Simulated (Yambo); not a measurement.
TlCl in Yambo: convergence with bands in self energy

The system is TlCl.

```
CELL_PARAMETERS angstrom
3.83400 0.00000 0.00000
0.00000 3.83400 0.00000
0.00000 0.00000 3.83400
ATOMIC_POSITIONS crystal
Tl 0.00000 0.00000 0.00000
Cl 0.50000 0.50000 0.50000
```

```yaml
Program: Yambo 5.3.0
Task: G0W0 quasiparticle levels
Functional: PBEsol
Potentials_or_basis: PseudoDojo 0.4.1 SR PBEsol standard
Cutoff: 844 eV
Density_cutoff: 3374 eV
k_mesh: 6 × 6 × 6
Occupations: fixed
Spin: no spin polarisation
k_mesh_of_the_self-consistent_run: 8 × 8 × 8
Random_integration_of_the_Coulomb_term: yes
Direction_of_the_field_or_of_q_to_0: x + y + z
Broadening: 0.1 eV
States_corrected: Γ and the k points of the band edges
Frequency_dependence_of_W: plasmon pole
Terminator_of_the_band_sum_in_the_self-energy: none
Quasiparticle_equation: linearised (Newton)
Imaginary_frequency_of_the_plasmon-pole_fit: 27.2114 eV
Bands_in_the_response: 110
Bands_in_the_self-energy: 30
Cutoff_of_the_response_matrix: 8 Ry
Cutoff_of_exchange_and_Vxc: 62 Ry
Bands_corrected_first_last: "[9, 11]"
```

These are the settings of the first run; the series varies bands in self energy, with any setting tied to it.

```tsv
bands in self energy	quasiparticle gap at the points computed (eV)
30	2.945
50	3.074
110	3.189
```

Not settled before the last step: the quasiparticle gap at the points computed (to 0.05 eV). The tightest run that finished is the yardstick and may itself not be fully converged.

Caveat, for the tightest run too: the potentials hold a filled d shell without the s and p states of that shell, which can shift GW gaps by tenths of an eV, either way; this version prints the column dSc/dw multiplied by 27.2; spin-orbit coupling is left out, which as a rule narrows the gap of such compounds by several tenths of an eV.

Cost: 3 timed runs behind this (inputs of 2 atoms) took 48 s to 2.6 min of wall time each, on one thread of Arm Neoverse V1. The hosts were shared with other jobs. The ground-state runs before Yambo's aren't counted.
